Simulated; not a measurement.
How much do the gradients of H4OF2 depend on the method?

Cell: an entry of the Crystallography Open Database (COD), its atoms then relaxed with PBE in this cell.

Space group P2_1/c (No. 14); a = 3.4710, b = 6.0090, c = 11.3700 Å, β = 96.80°.

```
site  Wyckoff  site symmetry       x       y       z
  H1       4e              1  0.0789  0.3511  0.3851
  H5       4e              1  0.2669  0.3059  0.0555
  H9       4e              1  0.3323  0.3970  0.1972
 H13       4e              1  0.5969  0.1845  0.1543
   O       4e              1  0.4618  0.3324  0.1278
 F21       4e              1  0.1951  0.4868  0.3038
 F25       4e              1  0.9774  0.2508  0.4474
```

One atom of each set is listed.

First run. Level of theory: DFT, PBE, plane waves and PAW, scalar-relativistic, 420 eV cutoff, Γ-centred 6×4×2 k-points, Fermi–Dirac smearing 0.02 eV.

```json
{"site": "H1", "V_zz (10²¹ V/m²)": "1.74", "η": "0.04"}
{"site": "H5", "V_zz (10²¹ V/m²)": "2.44", "η": "0.15"}
{"site": "H9", "V_zz (10²¹ V/m²)": "2.04", "η": "0.15"}
{"site": "H13", "V_zz (10²¹ V/m²)": "1.94", "η": "0.19"}
{"site": "O", "V_zz (10²¹ V/m²)": "-12.96", "η": "0.10"}
{"site": "F21", "V_zz (10²¹ V/m²)": "-7.23", "η": "0.47"}
{"site": "F25", "V_zz (10²¹ V/m²)": "15.83", "η": "0.30"}
```

Second run. The same atoms and settings, except that the functional is r2SCAN and the cutoff is 500 eV.

**Question.** What does the second run give?

**Answer.** 

```tsv
site	V_zz	η	change of V_zz
H1	1.59	0.04	-0.15
H5	2.34	0.16	-0.10
H9	1.93	0.16	-0.11
H13	1.83	0.20	-0.11
O	-13.17	0.10	-0.21
F21	-7.08	0.49	+0.15
F25	16.12	0.28	+0.29
```

The largest change of V_zz is on F25, from 15.83 to 16.12. In per cent, |V_zz| changes by -9 to -4 on H, +2 on O, -2 to +2 on F (all sites that start above 0.5).

The entry's hydrogen positions were far off; the other atoms hardly move on relaxation.
For the second run: The largest force is 0.4 eV/Å, so the atoms aren't at the calculated equilibrium and relaxing them would move these values.

Run times: of two timed runs behind this (inputs of 28 atoms), the shorter needed 63 s of wall time and the longer 3.1 min, on one thread of Arm Neoverse V2. Launch command: `dft run input.yaml --threads 1 --pin off --max-ram 3072MiB --backend cpu --events-out ev --progress --plain --runs-dir out`. The hosts were shared, so the times are rough. The program was a development build.
